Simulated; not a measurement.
# SnSe: the cost of one run

Method: DFT PBE, scalar-relativistic, plane waves, PAW.

1 further run of the same task is left out (it didn't finish).

### 1 Starting point

It takes space group P4/nmm (No. 129, tetragonal). Conventional cell: a = 4.285 Å, b = 4.285 Å, c = 10.991 Å, α = 90.00°, β = 90.00°, γ = 90.00°. Around Sn (site symmetry 4mm) lie 5 Se at 2.68 to 3.03 Å. Se (site symmetry 4mm) is surrounded by 5 Sn at 2.68 to 3.03 Å.

Coordinates:

```xyz
4
Lattice="4.2853 0.0000 0.0000 0.0000 4.2853 0.0000 0.0000 0.0000 10.9907" Properties=species:S:1:pos:R:3 pbc="T T T"
Sn    2.1427    0.0000    4.0911
Sn    4.2853    2.1427    6.8996
Se    2.1427    0.0000    6.7707
Se    0.0000    2.1427    4.2200
```

The structure comes from the Materials Project (structure only).

### 2 A change within a subgroup

What differs from the listed cell: strain xx, yy, zz, yz, xz, xy = -0.1, +3.1, -7.5, +0.0, -4.8, +0.0 %; atoms moved by 0.03 Å root mean square, at most 0.04 Å.

The input, input.yaml:

```yaml
crystal:
  lattice:
    - [4.2811277982, 0.0, -0.2071098742]
    - [0.0, 4.4179583027, 0.0]
    - [-0.5311801506, 0.0, 10.1662803133]
  atoms:
    - { symbol: Sn, position: [0.5010786608, 0.0, 0.3738842125] }
    - { symbol: Sn, position: [-0.0044672815, 0.5, 0.6309670998] }
    - { symbol: Se, position: [0.5007144174, 0.0, 0.6130204744] }
    - { symbol: Se, position: [0.0026742033, 0.5, 0.3821282133] }
basis:
  ecutwfc: 420
kpoints:
  mp_grid: { grid: [6, 6, 4] }
hamiltonian:
  xc: pbe
scf:
  occupations: { method: gaussian, width: 0.02 }
output:
  forces: true
  stress: true
  eigenvalues: true
```

Launch:

```
dft run input.yaml --threads 1 --pin off --max-ram 1331MiB --backend cpu --events-out ev --progress --plain --runs-dir out
```

What time and memory should one allow on 1 thread of an x86-64 CPU, shared host?

About 23 s, with a peak of 0.64 GiB.
